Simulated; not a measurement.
**Bands of NbGa3**

```
Nb Ga
1.0
    -1.89650    1.89650    4.35245
     1.89650   -1.89650    4.35245
     1.89650    1.89650   -4.35245
Nb Ga
1 3
Direct
  0.00000 0.00000 0.00000
  0.50000 0.50000 0.00000
  0.75000 0.25000 0.50000
  0.25000 0.75000 0.50000
```

Atom numbers follow the list: Nb1, Ga2, Ga3, Ga4.

The geometry is COD entry 8107412, unchecked; take it as a test cell.

These are results of DFT, LDA, all-electron LAPW, scalar-relativistic, not measurements.

Numerical set-up: a Γ-centred 14×14×14 k mesh, Fermi–Dirac smearing of 0.05 eV, basis error target 0.5 meV/atom, no spin polarisation.

Points in fractions of the reciprocal vectors of this cell: Γ (0, 0, 0), X (0, 0, 0.5), P (0.25, 0.25, 0.25), N (0, 0.5, 0), M (0.5, 0.5, -0.5), S (0.297, 0.703, -0.297), S0 (-0.297, 0.297, 0.297). The path runs Γ–X–P–N–Γ–M–S–S0–Γ. Energies are in eV from the Fermi level; (×n) counts levels within 4 meV of each other, which need not be degenerate by symmetry.

Q: Metal or insulator at this level of theory?

A: No gap opens: metallic or semimetallic.

Q: Tabulate bands 45 to 50, counted from the lowest band of the run, along the path.

A: 
```
k (1/Å)  point  band 45  band 46  band 47  band 48  band 49  band 50
   0.00      Γ    -2.34    -2.34    -0.40     0.37     1.69     1.69
   0.17           -2.74    -2.11    -0.40     0.33     1.81     1.95
   0.33           -2.89    -1.74    -1.63     1.50     2.04     2.05
   0.50           -3.05    -2.55    -1.59     1.84     2.14     2.30
   0.67           -3.14    -2.66    -1.75     1.37     1.99     2.14
   0.84           -3.18    -2.54    -2.03     0.54     1.70     2.63
   1.00           -3.17    -3.00    -2.24     0.92     1.45     2.70
   1.17      X    -3.33    -3.16    -2.32     1.35     1.75     2.06
   1.22           -3.26    -3.15    -2.33     1.35     1.73     2.08
   1.27           -3.13    -3.08    -2.37     1.35     1.65     2.11
   1.33           -3.08    -2.85    -2.42     1.35     1.51     2.16
   1.38           -3.02    -2.60    -2.50     1.29     1.35     2.23
   1.43           -2.94    -2.58    -2.37     1.06     1.35     2.23
   1.48           -2.86    -2.67    -2.21     0.88     1.35     2.19
   1.53      P    -2.77    -2.77    -2.15     0.82     1.35     2.18
   1.65           -2.90    -2.76    -2.07     0.76     1.33     2.07
   1.77           -3.17    -2.73    -1.86     0.53     1.34     2.18
   1.89           -2.88    -2.67    -1.55     0.29     1.32     2.04
   2.01           -2.60    -2.16    -1.19     0.27     1.27     2.04
   2.12           -2.55    -1.67    -0.84     0.68     1.22     2.17
   2.24           -2.52    -1.51    -0.57     1.15     1.56     2.35
   2.36      N    -2.52    -1.48    -0.46     1.14     2.31     2.42
   2.49           -2.45    -1.52    -0.59     0.97     2.30     2.45
   2.62           -2.27    -1.64    -0.90     0.66     1.92     2.74
   2.75           -2.03    -1.88    -1.18     0.45     1.75     2.61
   2.88           -2.20    -1.98    -1.10     0.48     1.76     2.06
   3.01           -2.46    -2.15    -0.62     0.71     1.10     2.34
   3.13           -2.51    -2.29    -0.01     0.04     1.41     2.14
   3.26      Γ    -2.34    -2.34    -0.40     0.37     1.69     1.69
   3.37           -2.32    -2.32    -0.27     0.37     1.62     1.62
   3.47           -2.25    -2.25     0.09     0.38     1.43     1.43
   3.57           -2.14    -1.83     0.38     0.60     1.13     1.13
   3.68           -1.99    -1.40     0.39     0.78     0.78     1.22
   3.78           -1.82    -1.19     0.39     0.44     0.44     1.90
   3.88           -1.67    -1.11     0.17     0.17     0.40     2.55
   3.99      M    -1.60    -1.10     0.06     0.06     0.40     2.89
   4.08           -1.64    -0.86    -0.01     0.06     0.41     2.86
   4.18           -1.73    -0.51    -0.19     0.05     0.48     2.60
   4.27           -1.87    -0.45    -0.20     0.03     0.61     2.09
   4.37           -1.78    -0.74     0.00     0.08     0.84     1.52
   4.47           -1.71    -1.04    -0.06     0.32     1.06     1.15
   4.56           -1.76    -1.31    -0.16     0.50     0.89     1.56
   4.66      S    -2.00    -1.57    -0.31     0.66     0.98     2.04
   4.77           -2.48    -1.57    -0.39     0.86     1.17     2.24
   4.88           -2.51    -1.52    -0.44     1.05     1.66     2.32
   4.99           -2.52    -1.48    -0.46     1.13     2.26     2.31
   5.11           -2.52    -1.48    -0.46     1.13     2.26     2.31
   5.22           -2.51    -1.52    -0.44     1.05     1.66     2.32
   5.33           -2.48    -1.57    -0.39     0.86     1.17     2.24
   5.44     S0    -2.00    -1.57    -0.31     0.66     0.98     2.04
   5.58           -2.48    -1.90    -0.62     1.11     1.15     2.28
   5.73           -2.33    -2.19    -1.00     0.99     1.83     1.88
   5.87           -2.44    -2.01    -1.41     0.72     1.73     2.53
   6.01           -2.64    -1.79    -1.52     0.58     1.82     2.43
   6.15           -2.76    -2.09    -0.87     0.79     1.20     2.30
   6.29           -2.64    -2.28    -0.13     0.16     1.33     2.31
   6.43      Γ    -2.34    -2.34    -0.40     0.37     1.69     1.69
```

Time and hardware: the run behind this (4 atoms in its input) needed 7.6 min of wall time on one thread of Arm Neoverse V1, with a peak memory of 2.1 GiB. Command: `dft run input.yaml --threads 1 --pin off --max-ram 4096MiB --backend cpu --events-out ev --progress --plain --runs-dir out`. The host was shared with other jobs. The program was a development build.
